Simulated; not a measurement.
# GdP (Fm-3m): settings compared

The runs below take GdP through relaxation of cell and atoms, with PBEsol, PBEsol+D3(BJ), PBEsol+D3(BJ)-ATM, PBEsol+D4.

All numbers are computed with an electronic-structure code; they aren't measurements. Logs are shortened: lines on timing, memory, paths and dates and some standing lists are left out, and cuts for length are marked.

**1. Starting point**

Symmetry: Fm-3m, No. 225, cubic system. Conventional cell: a = 5.740 Å, b = 5.740 Å, c = 5.740 Å, α = 90.00°, β = 90.00°, γ = 90.00°. Gd (site symmetry m-3m) is surrounded by 6 P at 2.87 Å. Around P (site symmetry m-3m) lie 6 Gd at 2.87 Å.

The cell comes from a database or a generator and needn't be the stable form of this composition.

**2. Relaxation of cell and atoms, PBEsol, collinear spin, ferromagnetic start**

Contents of input.yaml:

```yaml
crystal:
  lattice:
    - [0.0, 2.8699375197, 2.8699375197]
    - [2.8699375197, 0.0, 2.8699375197]
    - [2.8699375197, 2.8699375197, 0.0]
  atoms:
    - { symbol: Gd, position: [0.0, 0.0, 0.0], spin: 7.0 }
    - { symbol: P, position: [0.5, 0.5, 0.5] }
hamiltonian:
  xc: pbesol
  pseudopotentials: { kind: paw }
magnetization:
  spin_polarized: true
kpoints:
  mp_grid: { grid: [8, 8, 8] }
scf:
  occupations: { method: fermi_dirac, width: 0.05 }
output:
  forces: true
  stress: true
  eigenvalues: true
relax:
  f_tol: 0.01
  max_steps: 40
  cell: { stress_tol: 0.05 }
```

Potentials or basis: built-in PAW.

On the command line:

```bash
dft run input.yaml --threads 2 --pin off --max-ram 5632MiB --backend cpu --events-out ev --progress --plain --runs-dir out
```

What it wrote:

```text
Warning: RAYON_NUM_THREADS=2 ignored (pool sized by the plan → 2); use --threads N
Engine: dft, aarch64-unknown-linux-gnu
Pseudopotentials: kind: paw
Pseudopotential: Gd, paw, valence charge 18, recommended cutoff 420 eV (normal), Gd.paw
Pseudopotential: P, paw, valence charge 5, recommended cutoff 420 eV (normal), P.paw
Functional definition: PBEsol
  exchange = pbesol_x
  correlation = pbesol_c
Crystal: 2 atoms, lattice volume = 47.277 Å³
Basis set: ecut = 420 eV, 941 PW (Γ), exchange–correlation on 60×60×60 points (8 copies of the dense FFT grid, shifted against one another)
Bands: 19, of which v1, the nominal top of the filled ones, is band 12 counted from 1 (11 counted from 0)
Symmetry: 48 space group operations
Space group: Fm-3m (ITA 225), of the structure as read, at distance tolerance 3.6e-5 Å
Magnetic group: BNS 225.116 (UNI 1618), of the structure as read, at distance tolerance 3.6e-5 Å
k-points: 29 of 512
Non-local potential: Gd, projectors of the file, l = 0: 3, l = 1: 2, l = 2: 2, l = 3: 3
Non-local potential: P, projectors of the file, l = 0: 2, l = 1: 2, l = 2: 2
PAW form: soft (Blöchl's): semilocal exchange-correlation on the pseudo side does not see the compensation charge
PAW frozen core: Gd, regenerated for the run's functional, and the local potential with it (the file was generated under x = pbe(κ = 0.804, μ = 0.2195149727645171), c = pbe(β = 0.06672455060314922))
PAW frozen core: P, regenerated for the run's functional, and the local potential with it (the file was generated under x = pbe(κ = 0.804, μ = 0.2195149727645171), c = pbe(β = 0.06672455060314922))
PAW one-centre angular grid: Gd, 590 points (default); XC on 64 Gauss nodes
PAW one-centre angular grid: P, 110 points (default); XC on 64 Gauss nodes
Initial density: superposition of atomic densities (chi_scale 0.1, normalization cell, long waves kept (reshape's long-wave potential 0.00 eV rms))
Starting moments: Σ|m| = 7 μB on 1 of 2 sites
Initial wavefunctions: pseudopotential atomic-orbital guess
Functional: x = pbesol(κ = 0.804, μ = 0.12345679012345678), c = pbesol(β = 0.046)
iter 1 solved again at ethr=1.20e-3 eV; its pass at ethr=3.10e-3 eV (dr2=2.76e-1 eV) is discarded
SCF iter   1: F=—  HF=-9970.934977 eV  |F-HF|=—  |Δ(HF+E_count)|=         —  Δρ=2.82e-2 (↑1.70e-2 ↓2.82e-2)  dr2=2.77e-1  dr2_m=1.58e-1  M=6.984 μB ∫|m|=7.008 μB  β_m=0.30  ethr=1.20e-3  ⟨swp⟩=1.0  Hψ=6816  notcnv=0
Mixer restart at iter 1: flushing history
preconditioner: auto → none  [insulator: Δε(μ)=0.203 eV  Ē_g=11.111 eV  σ=0.050 eV  W_gap=0.71  n_scr=14 (ndim 8)  ℏωp=24.7 eV  f_vac=0.000  D(μ)=0.27/eV (n_scr^D=0)  ε∞_Penn≈6.0]
SCF iter   2: F=—  HF=-9971.021538 eV  |F-HF|=—  |Δ(HF+E_count)|=   8.66e-2  Δρ=2.12e-2 (↑1.30e-2 ↓2.12e-2)  dr2=9.30e-2  dr2_m=9.67e-2  M=6.985 μB ∫|m|=7.023 μB  β_m=0.65  ethr=1.20e-3  ⟨swp⟩=2.4  Hψ=1551  notcnv=0
SCF iter   3: F=—  HF=-9971.237875 eV  |F-HF|=—  |Δ(HF+E_count)|=   2.16e-1  Δρ=1.09e-2 (↑3.83e-3 ↓1.09e-2)  dr2=1.44e-1  dr2_m=9.74e-3  M=6.993 μB ∫|m|=7.087 μB  β_m=0.56  ethr=4.04e-4  ⟨swp⟩=2.5  Hψ=2419  notcnv=0
SCF iter   4: F=—  HF=-9971.265340 eV  |F-HF|=—  |Δ(HF+E_count)|=   2.75e-2  Δρ=2.65e-3 (↑2.65e-3 ↓1.37e-3)  dr2=2.67e-3  dr2_m=1.26e-3  M=6.982 μB ∫|m|=7.101 μB  β_m=0.58  ethr=4.04e-4  ⟨swp⟩=3.2  Hψ=2604  notcnv=0
SCF iter   5: F=—  HF=-9971.271468 eV  |F-HF|=—  |Δ(HF+E_count)|=   6.13e-3  Δρ=9.13e-4 (↑7.87e-4 ↓9.13e-4)  dr2=9.99e-4  dr2_m=7.30e-5  M=6.982 μB ∫|m|=7.117 μB  β_m=0.65  ethr=1.16e-5  ⟨swp⟩=2.1  Hψ=2382  notcnv=0
SCF iter   6: F=—  HF=-9971.273406 eV  |F-HF|=—  |Δ(HF+E_count)|=   1.94e-3  Δρ=4.01e-4 (↑1.32e-4 ↓4.01e-4)  dr2=8.50e-5  dr2_m=1.89e-5  M=6.981 μB ∫|m|=7.124 μB  β_m=0.73  ethr=4.34e-6  ⟨swp⟩=2.0  Hψ=1920  notcnv=0
SCF iter   7: F=—  HF=-9971.273723 eV  |F-HF|=—  |Δ(HF+E_count)|=         —  Δρ=4.08e-5 (↑3.63e-5 ↓4.08e-5)  dr2=1.11e-7  dr2_m=5.47e-7  M=6.981 μB ∫|m|=7.128 μB  β_m=0.73  ethr=3.70e-7  ⟨swp⟩=2.1  Hψ=1955  notcnv=0
Mixer restart at iter 7: flushing history
SCF iter   8: F=—  HF=-9971.273725 eV  |F-HF|=—  |Δ(HF+E_count)|=   1.45e-6  Δρ=1.81e-5 (↑1.49e-5 ↓1.81e-5)  dr2=2.15e-8  dr2_m=1.03e-7  M=6.981 μB ∫|m|=7.129 μB  β_m=0.86  ethr=4.83e-10  ⟨swp⟩=2.9  Hψ=2037  notcnv=0
SCF iter   9: F=—  HF=-9971.273725 eV  |F-HF|=—  |Δ(HF+E_count)|=   4.24e-7  Δρ=4.83e-6 (↑3.59e-6 ↓4.83e-6)  dr2=4.71e-9  dr2_m=6.14e-9  M=6.981 μB ∫|m|=7.129 μB  β_m=0.93  ethr=9.33e-11  ⟨swp⟩=2.8  Hψ=1867  notcnv=0
SCF iter  10: F=-9971.273725 eV  HF=-9971.273725 eV  |F-HF|=4.64e-9  |Δ(HF+E_count)|=   4.06e-8  Δρ=2.12e-6 (↑2.12e-6 ↓1.14e-6)  dr2=3.38e-9  dr2_m=6.21e-10  M=6.981 μB ∫|m|=7.129 μB  ethr=2.05e-11  ⟨swp⟩=3.4  Hψ=4906  notcnv=0
SCF 1 converged in 10 iterations: F = -9971.273725 eV  dr2 = 3.38e-9
relax step   1: F+E_penalty+E_count = -9971.27372535 eV  Δ(F+E_penalty+E_count) = +0.000e0 eV  max|allowed force component| = 2.465e-30 eV/Å  Δτ_max = 0.0000 Å  P = -3.582 GPa  Ω = 47.277 Å³  (10 SCF iters, dr2 threshold 1.00e-7 eV, accepted)
[... 47 lines left out ...]
preconditioner: auto → none  [insulator: Δε(μ)=0.192 eV  Ē_g=11.403 eV  σ=0.050 eV  W_gap=0.68  n_scr=14 (ndim 8)  ℏωp=25.3 eV  f_vac=0.000  D(μ)=0.16/eV (n_scr^D=0)  ε∞_Penn≈5.9]
SCF iter   2: F=—  HF=-9971.298234 eV  |F-HF|=—  |Δ(HF+E_count)|=   1.06e-6  Δρ=1.50e-5 (↑7.59e-6 ↓1.50e-5)  dr2=2.47e-8  dr2_m=4.28e-8  M=6.972 μB ∫|m|=7.128 μB  β_m=0.63  ethr=2.72e-10  ⟨swp⟩=2.0  Hψ=1779  notcnv=0
SCF iter   3: F=—  HF=-9971.298234 eV  |F-HF|=—  |Δ(HF+E_count)|=   1.15e-7  Δρ=4.40e-6 (↑4.40e-6 ↓3.00e-6)  dr2=1.93e-8  dr2_m=2.10e-9  M=6.972 μB ∫|m|=7.128 μB  β_m=0.52  ethr=1.08e-10  ⟨swp⟩=2.4  Hψ=1824  notcnv=0
SCF iter   4: F=—  HF=-9971.298234 eV  |F-HF|=—  |Δ(HF+E_count)|=   7.84e-9  Δρ=8.46e-7 (↑8.46e-7 ↓7.55e-7)  dr2=2.38e-10  dr2_m=1.48e-10  M=6.972 μB ∫|m|=7.128 μB  β_m=0.60  ethr=8.40e-11  ⟨swp⟩=2.0  Hψ=1791  notcnv=0
SCF iter   5: F=—  HF=-9971.298234 eV  |F-HF|=—  |Δ(HF+E_count)|=  3.58e-10  Δρ=3.78e-7 (↑3.78e-7 ↓2.82e-7)  dr2=2.92e-11  dr2_m=3.53e-11  M=6.972 μB ∫|m|=7.128 μB  β_m=0.70  ethr=1.03e-12  ⟨swp⟩=2.2  Hψ=1627  notcnv=0
SCF iter   6: F=—  HF=-9971.298234 eV  |F-HF|=—  |Δ(HF+E_count)|=  7.28e-11  Δρ=5.92e-8 (↑5.17e-8 ↓5.92e-8)  dr2=3.97e-13  dr2_m=1.20e-12  M=6.972 μB ∫|m|=7.128 μB  β_m=0.82  ethr=1.00e-12  ⟨swp⟩=1.5  Hψ=1216  notcnv=0
SCF iter   7: F=-9971.298234 eV  HF=-9971.298234 eV  |F-HF|=3.64e-12  |Δ(HF+E_count)|=  7.28e-12  Δρ=3.01e-8 (↑5.70e-9 ↓3.01e-8)  dr2=3.46e-13  dr2_m=9.75e-14  M=6.972 μB ∫|m|=7.128 μB  ethr=1.00e-12  ⟨swp⟩=5.7  Hψ=4979  notcnv=0
SCF 5 converged in 7 iterations: F = -9971.298234 eV  dr2 = 3.46e-13
relax step   5: F+E_penalty+E_count = -9971.29823411 eV  Δ(F+E_penalty+E_count) = +3.415e-4 eV  max|allowed force component| = 1.463e-30 eV/Å  Δτ_max = 0.0000 Å  P = +0.010 GPa  Ω = 45.159 Å³  stress off target by 1.01e-2 GPa  SCF on the basis re-selected at this cell (its energy is not comparable with the rows above)  (7 SCF iters)
basis re-selected at this cell: Δ(F+E_penalty+E_count) = +3.415e-4 eV, ΔP = -0.008 GPa vs the last step (what re-selecting the basis moved, of the pressure what is left beyond the Pulay correction that the steps carried, after the strain that the cell walked since its last selection, with what the two solves' SCF thresholds leave and, on support functions, any second-order correction that the steps lacked; it is no measure of the basis error at this ecutwfc). The dense FFT grid was sized anew with the basis: this SCF ran on 27×27×27 points, the steps before it on 30×30×30, so part of this shift can come from that change (see relax.cell in the input reference). This SCF's stress stands 1.01e-2 GPa from its target on what of the cell is left free (relax.cell.stress_tol is 5.00e-2 GPa) and its largest allowed force component is 1.46e-30 eV/Å (relax.f_tol is 1.00e-2 eV/Å): within both
SCF converged after 7 iterations
Magnetization: 6.9716 μB (14.9858 up, 8.0142 down)
Absolute magnetization: 7.1276 μB (∫|ρ↑−ρ↓|, with the PAW one-centre terms)
Spin contamination: 0.0334 ħ² per cell (⟨S²⟩ above its minimum at these occupations)
Per-site moments (μB) at R_I (Å): [(6.9220854036939246, 1.1659011360674485), (-0.07492323413269779, 1.1659011360674485)]
Free energy (F): -9971.298234 eV
Harris-Foulkes:  -9971.298234 eV  (|F-HF|=3.64e-12)
Internal energy: -9971.296749 eV  (E = F + TS)
E sigma→0 (E₀):  -9971.297492 eV
Entropy (-TS):   -0.001485 eV (-0.742 meV/atom)
Fermi energy:    11.378103 eV
--- Per-component energies (eV) ---
  E_band       = -3.146804
  E_kinetic    = 476.034806
  E_local      = -2204.282597  (includes V_loc(G=0)·N_el)
  E_nonlocal   = 324.977688
  E_hartree    = 914.231424
  E_xc         = -294.527335
  E_vxc        = -315.525275  (∫ρ·V_xc dr)
  E_paw        = -6900.599535  (= ΣΔE_a)
  E_vpaw       = -112.814310  (= ΣTr[D̂ρ^β])
  E_aug_tail   = 0.000003  (compensation charges beyond the density's cutoff)
  E_ewald      = -2287.838470
  E_core_change = 0.707267  (= ΣΔE_core)
  E_smearing   = -0.001485  (= −TS)
  E_closure    = -0.000000  (closes the sum)
  Σ components = -9971.298234   (vs F -9971.298234, Δ=0.00e0)
--- Forces (eV/Å), atoms counted from 1 ---
  atom   1  Gd    -0.00000000     0.00000000    -0.00000000
  atom   2  P      0.00000000    -0.00000000     0.00000000
  max |Σ_I F_I| component: 1.81e-30 eV/Å
--- Stress (GPa, compression-positive) ---
        0.010124      -0.000000      -0.000000
        0.000000       0.010124      -0.000000
       -0.000000      -0.000000       0.010124
  P = ⅓ Tr σ = 0.0101 GPa (0.101 kbar)
--- Band table (eV; the first three rows and the last of 58) ---
  k-point 0 ↑: bands = ["-32.8395", "-10.1639", "-10.1639", "-10.1639", "1.0927", "7.4710", "7.4710", "7.4710", "7.5457", "7.6396", "7.6396", "7.6396", "12.2594", "12.2594", "12.2594", "12.7234", "12.7234", "12.7234", "13.5641"]
  k-point 1 ↑: bands = ["-32.8369", "-10.2187", "-10.1690", "-10.1690", "1.3097", "7.4583", "7.4849", "7.4849", "7.5513", "7.6287", "7.6287", "7.6400", "10.9029", "11.2718", "11.2718", "13.0857", "13.0857", "13.3038", "14.7786"]
  k-point 2 ↑: bands = ["-32.8307", "-10.3470", "-10.1812", "-10.1812", "1.8833", "7.4200", "7.5257", "7.5257", "7.5656", "7.6052", "7.6052", "7.6410", "9.2449", "10.2220", "10.2220", "13.7588", "13.8748", "13.8748", "16.7238"]
  k-point 28 ↓: bands = ["-29.7757", "-8.2046", "-8.2046", "-8.1133", "2.4844", "9.2108", "9.6332", "9.6332", "12.5671", "12.5671", "12.7392", "12.7392", "12.7779", "12.8002", "12.8946", "15.1215", "15.1215", "16.3396", "17.7977"]
--- Relaxed structure (4 steps of the walk, 3 accepted, 1 SCFs on fresh bases) ---
  F+E_penalty+E_count = -9971.29823411 eV   max|allowed force component| = 1.463e-30 eV/Å   (the final SCF, on the basis selected at the relaxed cell)
  cell:  # Å, volume = 45.1589 Å³
    - [2.9298389189149632e-34, 2.8264269965271476, 2.8264269965271476]
    - [2.8264269965271476, -1.5286116098686771e-33, 2.8264269965271476]
    - [2.8264269965271476, 2.8264269965271476, -1.0318128366613572e-33]
  atoms:
    - { symbol: Gd, position: [6.000037278635248e-48, -6.357655394580396e-48, -6.357655394580396e-48] }
    - { symbol: P, position: [0.5, 0.5, 0.5] }
```

Run time: 11 s. Hardware: 2 threads of Arm Neoverse V1, shared host; peak memory 0.35 GiB.

Results:

- Free energy: -9971.2982 eV
- Relaxed volume: 22.58 Å³/atom
- Relaxed cell: a = 3.997 Å, b = 3.997 Å, c = 3.997 Å, α = 60.00°, β = 60.00°, γ = 60.00°
- Space group after relaxing (to 0.05 Å): Fm-3m (No. 225)
- Energy gained by relaxing: 12.3 meV/atom
- Ionic steps: 4
- Pressure after relaxing: 0.0 GPa
- Band gap on the k mesh: none (metal or under the smearing width)
- Net moment: 6.97 μB per cell
- Absolute moment: 7.13 μB per cell
- Site moments: Gd +6.92; P -0.07 μB

Step by step:
| step | energy change (eV) | largest force (eV/Å) | volume (Å³) |
| --- | --- | --- | --- |
| 1 | 0.0000 | 0.0000 | 47.28 |
| 2 | -0.0247 | 0.0000 | 45.31 |
| 3 | -0.0249 | 0.0000 | 45.16 |
| 4 | -0.0245 | 0.0000 | 45.16 |

Final structure:
```
Gd P
1.0
     0.00000    2.82643    2.82643
     2.82643    0.00000    2.82643
     2.82643    2.82643    0.00000
Gd P
1 1
Direct
  0.00000 0.00000 0.00000
  0.50000 0.50000 0.50000
```

Levels at points of the mesh, in eV from the Fermi level:
Spin up:
```
             k point  band 12  band 13  band 14  band 15  band 16  band 17  band 18  band 19
  (0.00, 0.00, 0.00)    -3.74     0.88     0.88     0.88     1.35     1.35     1.35     2.19
 (0.00, 0.00, -0.50)    -3.74    -3.71    -2.09    -2.09     4.32     4.32     4.35     4.68
(0.00, -0.50, -0.50)    -3.76    -2.20    -0.71    -0.17    -0.17     3.43     4.72     5.29
```
Spin down:
| k point | band 5 | band 6 | band 7 | band 8 | band 9 | band 10 | band 11 | band 12 |
| --- | --- | --- | --- | --- | --- | --- | --- | --- |
| (0.00, 0.00, 0.00) | -10.22 | -0.17 | -0.17 | -0.17 | 1.21 | 1.47 | 1.47 | 1.47 |
| (0.00, 0.00, -0.50) | -8.31 | -4.07 | -1.90 | -1.90 | 1.16 | 1.27 | 1.27 | 1.39 |
| (0.00, -0.50, -0.50) | -9.30 | -1.89 | -0.57 | -0.57 | -0.25 | 1.33 | 1.35 | 1.38 |

Caveat: the plane-wave basis is chosen anew once the cell has moved, so the energies of steps on either side of that aren't comparable; spin-orbit coupling is left out, which moves the levels of the heavy elements; a cell with one magnetic atom can't hold antiferromagnetic order, which such compounds often take; without U or exact exchange the f levels are misplaced, which can shift volumes; the PAW data sets come from PBE, with cores solved anew for the run's functional, which leaves a small shift of forces and pressure. The state reached can hang on the start; a lower one may exist.

**3. Relaxation of cell and atoms, PBEsol+D3(BJ), collinear spin, ferromagnetic start**

Changes to input.yaml since step 2:

```diff
@@ -11,2 +11,3 @@
   pseudopotentials: { kind: paw }
+  dispersion: d3bj
 magnetization:
@@ -21,2 +22,6 @@
   eigenvalues: true
+  write_density: true
+  write_potential: true
+  elf: true
+  volumetric_format: npy
 relax:
```

Potentials or basis: built-in PAW.

On the command line:

```bash
dft run input.yaml --threads 2 --pin off --max-ram 5632MiB --backend cpu --events-out ev --progress --plain --runs-dir out
```

Wall time 13 s (2 threads of Arm Neoverse V1, shared host); peak memory 0.36 GiB.

Results (log left out):

```
Free energy                            : -9972.2504 eV
Relaxed volume                         : 21.69 Å³/atom
Relaxed cell                           : a = 3.944 Å, b = 3.944 Å, c = 3.944 Å, α = 60.00°, β = 60.00°, γ = 60.00°
Space group after relaxing (to 0.05 Å) : Fm-3m (No. 225)
Energy gained by relaxing              : 43.9 meV/atom
Ionic steps                            : 6
Pressure after relaxing                : 0.0 GPa
Band gap on the k mesh                 : none (metal or under the smearing width)
Net moment                             : 6.97 μB per cell
Absolute moment                        : 7.13 μB per cell
Site moments                           : Gd +6.91; P -0.08 μB
```

The path:
```csv
step,energy change (eV),largest force (eV/Å),volume (Å³)
1,0.0000,0.0000,47.28
2,-0.0316,0.0000,40.57
3,-0.0875,0.0000,43.71
4,-0.0883,0.0000,43.40
5,-0.0883,0.0000,43.38
6,-0.0877,0.0000,43.38
```

Final structure:
```
Gd P
1.0
     0.00000    2.78878    2.78878
     2.78878    0.00000    2.78878
     2.78878    2.78878    0.00000
Gd P
1 1
Direct
  0.00000 0.00000 0.00000
  0.50000 0.50000 0.50000
```

Levels at points of the mesh, in eV from the Fermi level:
Spin up:
```
             k point  band 13  band 14  band 15  band 16  band 17  band 18
  (0.00, 0.00, 0.00)     0.98     0.98     0.98     1.33     1.33     1.33
 (0.00, 0.00, -0.50)    -3.57    -2.17    -2.17     4.47     4.49     4.49
(0.00, -0.50, -0.50)    -2.17    -0.82    -0.09    -0.09     3.53     4.97
```
Spin down:
```tsv
k point	band 6	band 7	band 8	band 9	band 10	band 11
(0.00, 0.00, 0.00)	-0.14	-0.14	-0.14	1.32	1.61	1.61
(0.00, 0.00, -0.50)	-4.18	-1.98	-1.98	1.26	1.38	1.38
(0.00, -0.50, -0.50)	-1.84	-0.53	-0.53	-0.36	1.45	1.48
```

Caveat: the plane-wave basis is chosen anew once the cell has moved, so the energies of steps on either side of that aren't comparable; spin-orbit coupling is left out, which moves the levels of the heavy elements; a cell with one magnetic atom can't hold antiferromagnetic order, which such compounds often take; without U or exact exchange the f levels are misplaced, which can shift volumes; pairwise dispersion overbinds metals, which lowers pressure and volume; the PAW data sets come from PBE, with cores solved anew for the run's functional, which leaves a small shift of forces and pressure. The state reached can hang on the start; a lower one may exist.

**4. Relaxation of cell and atoms, PBEsol+D3(BJ)-ATM, collinear spin, ferromagnetic start**

Changes to input.yaml since step 3:

```diff
@@ -11,3 +11,3 @@
   pseudopotentials: { kind: paw }
-  dispersion: d3bj
+  dispersion: d3bjatm
 magnetization:
```

On the command line:

```bash
dft run input.yaml --threads 2 --pin off --max-ram 5632MiB --backend cpu --events-out ev --progress --plain --runs-dir out
```

Wall time 13 s (2 threads of Arm Neoverse V1, shared host); peak memory 0.36 GiB.

Results (log left out):

```
Free energy                            : -9972.1777 eV
Relaxed volume                         : 21.81 Å³/atom
Relaxed cell                           : a = 3.951 Å, b = 3.951 Å, c = 3.951 Å, α = 60.00°, β = 60.00°, γ = 60.00°
Space group after relaxing (to 0.05 Å) : Fm-3m (No. 225)
Energy gained by relaxing              : 38.5 meV/atom
Ionic steps                            : 6
Pressure after relaxing                : 0.0 GPa
Band gap on the k mesh                 : none (metal or under the smearing width)
Net moment                             : 6.97 μB per cell
Absolute moment                        : 7.13 μB per cell
Site moments                           : Gd +6.91; P -0.08 μB
```

Step by step:
```tsv
step	energy change (eV)	largest force (eV/Å)	volume (Å³)
1	0.0000	0.0000	47.28
2	-0.0159	0.0000	40.69
3	-0.0768	0.0000	43.95
4	-0.0775	0.0000	43.65
5	-0.0775	0.0000	43.63
6	-0.0770	0.0000	43.63
```

Final structure:
```
CELL_PARAMETERS angstrom
0.00000 2.79406 2.79406
2.79406 0.00000 2.79406
2.79406 2.79406 0.00000
ATOMIC_POSITIONS crystal
Gd 0.00000 0.00000 0.00000
P 0.50000 0.50000 0.50000
```

Levels at points of the mesh, in eV from the Fermi level:
Spin up:
| k point | band 12 | band 13 | band 14 | band 15 | band 16 | band 17 | band 18 | band 19 |
| --- | --- | --- | --- | --- | --- | --- | --- | --- |
| (0.00, 0.00, 0.00) | -3.62 | 0.97 | 0.97 | 0.97 | 1.33 | 1.33 | 1.33 | 2.21 |
| (0.00, 0.00, -0.50) | -3.61 | -3.59 | -2.16 | -2.16 | 4.45 | 4.47 | 4.47 | 4.85 |
| (0.00, -0.50, -0.50) | -3.64 | -2.17 | -0.80 | -0.10 | -0.10 | 3.52 | 4.94 | 5.48 |
Spin down:
| k point | band 4 | band 5 | band 6 | band 7 | band 8 | band 9 | band 10 | band 11 | band 12 | band 13 |
| --- | --- | --- | --- | --- | --- | --- | --- | --- | --- | --- |
| (0.00, 0.00, 0.00) | -19.19 | -10.32 | -0.14 | -0.14 | -0.14 | 1.31 | 1.59 | 1.59 | 1.59 | 1.92 |
| (0.00, 0.00, -0.50) | -19.24 | -8.26 | -4.16 | -1.97 | -1.97 | 1.25 | 1.37 | 1.37 | 1.50 | 1.50 |
| (0.00, -0.50, -0.50) | -19.37 | -9.37 | -1.84 | -0.53 | -0.53 | -0.35 | 1.44 | 1.46 | 1.49 | 1.49 |

Caveat: the plane-wave basis is chosen anew once the cell has moved, so the energies of steps on either side of that aren't comparable; spin-orbit coupling is left out, which moves the levels of the heavy elements; a cell with one magnetic atom can't hold antiferromagnetic order, which such compounds often take; without U or exact exchange the f levels are misplaced, which can shift volumes; pairwise dispersion overbinds metals, which lowers pressure and volume; the PAW data sets come from PBE, with cores solved anew for the run's functional, which leaves a small shift of forces and pressure.

(Part 1 of 2 ends here.)
